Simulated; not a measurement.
SrGaSiH: all-electron results

```
Sr Ga Si H
1.0
     4.18810    0.00000    0.00000
    -2.09405    3.62700    0.00000
     0.00000    0.00000    5.00250
Sr Ga Si H
1 1 1 1
Cartesian
  0.0000 0.0000 0.0000
  2.0940 1.2090 2.7484
  0.0000 2.4180 2.2231
  2.0940 1.2090 4.5178
```

Atoms are numbered in the order listed.

The cell is COD entry 4124020, as deposited and not checked against the literature; nothing was relaxed.

All numbers are computed: DFT, PBE, all-electron LAPW, scalar-relativistic; DFT, PBE, PAW with the program's default frozen-core files, scalar-relativistic; DFT, PBE, all-electron PAW with datasets made for the crystal, scalar-relativistic.

For LAPW: a Γ-centred 7×7×5 k mesh, Fermi–Dirac smearing of 0.02 eV, basis error target 0.5 meV/atom, no spin polarisation. PAW takes a cutoff of 420 eV at this cell. The crystal-made all-electron datasets (AE datasets) take a cutoff of 340 eV at this cell. The runs share mesh, smearing and spin set-up. Values come from LAPW unless marked.

Spin–orbit coupling is left out, which moves gradients at and beside heavy atoms by some per cent and at worst by a factor of two.

| Quantity | Value |
| --- | --- |
| Band gap | 0.47 eV, indirect from A (0, 0, 0.5) to M (0.5, 0, 0) |
| Stress xx, yy, zz (compression positive) | 0.10, 0.10, -0.15 GPa |
| Largest force | 0.00014 Ha/bohr on H4 |
| Smallest direct gap on the path | 1.13 eV |
| Löwdin charges (with 0.25 e of the cell spilling out of the atomic basis, so their sizes and signs hang on that basis) | Sr1 1.74, Ga2 -0.49, Si3 -0.68, H4 -0.32 e |
| Bader charges (from the PAW run) | Sr1 +1.37, Ga2 +0.13, Si3 -0.91, H4 -0.58 e |
| Field gradients Vzz (crystal-made datasets) | Sr1 3.42 (η = 0.00), Ga2 6.04 (η = 0.00), Si3 -2.85 (η = 0.00), H4 0.28 (η = 0.00) in 10²¹ V/m² |
| Volume per atom | 19.00 Å³ |
| Pressure at this cell | 0.02 GPa |

Run times: 3 timed runs behind this (inputs of 4 atoms) took 31 to 74 s of wall time each, on one thread (processor not recorded). The program was a development build.
